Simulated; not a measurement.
Crystal: GdIn3.

```
CELL_PARAMETERS angstrom
4.63934 0.00000 0.00000
0.00000 4.63934 0.00000
0.00000 0.00000 4.63934
ATOMIC_POSITIONS crystal
Gd 0.00000 0.00000 0.00000
In 0.50000 0.50000 0.00000
In 0.00000 0.50000 0.50000
In 0.50000 0.00000 0.50000
```

The cell comes from a database or a generator and needn't be the stable form of this composition.

| Property | Result |
| --- | --- |
| Program | unnamed code |
| Task | relaxation of cell and atoms |
| Functional | LDA |
| Potentials or basis | built-in PAW |
| Cutoff | 420 eV (not typed: the program's choice for these potentials) |
| k mesh | 5 × 5 × 5 |
| Occupations | fermi-dirac, width 0.05 eV |
| Spin | collinear spin, ferromagnetic start |
| Starting moments | [7.0, 0.0, 0.0, 0.0] μB |

At the start: volume 24.96 Å³/atom.

Q: How do energy, volume and symmetry change on relaxing?

A: It ends after 5 steps and the volume is 23.08 Å³/atom (-7.6 %); space group Pm-3m (No. 221, to 0.05 Å); moment 6.90 μB per cell.

Step by step:
| step | energy change (eV) | largest force (eV/Å) | volume (Å³) |
| --- | --- | --- | --- |
| 1 | 0.0000 | 0.0000 | 99.85 |
| 2 | -0.0921 | 0.0000 | 89.18 |
| 3 | -0.1145 | 0.0000 | 92.79 |
| 4 | -0.1152 | 0.0000 | 92.31 |
| 5 | -0.1138 | 0.0000 | 92.31 |

Final structure:
```yaml
crystal:
  lattice:
    - [4.51948, 0.00000, 0.00000]
    - [0.00000, 4.51948, 0.00000]
    - [0.00000, 0.00000, 4.51948]
  atoms:
    - { symbol: Gd, position: [0.00000, 0.00000, 0.00000] }
    - { symbol: In, position: [0.50000, 0.50000, 0.00000] }
    - { symbol: In, position: [0.00000, 0.50000, 0.50000] }
    - { symbol: In, position: [0.50000, 0.00000, 0.50000] }
```

Caveat: the plane-wave basis is chosen anew once the cell has moved, so the energies of steps on either side of that aren't comparable; without U or exact exchange the f levels are misplaced, which can shift volumes; the PAW data sets come from PBE, with cores solved anew for the run's functional, which leaves a small shift of forces and pressure.

Cost: the LDA cell relaxation behind this (4 atoms in its input) took 15 s of wall time on 2 threads of Arm Neoverse V1, with a peak memory of 0.41 GiB. The command was `dft run input.yaml --threads 2 --pin off --max-ram 5632MiB --backend cpu --events-out ev --progress --plain --runs-dir out`. The host was shared, so the time is rough. The program was a development build.
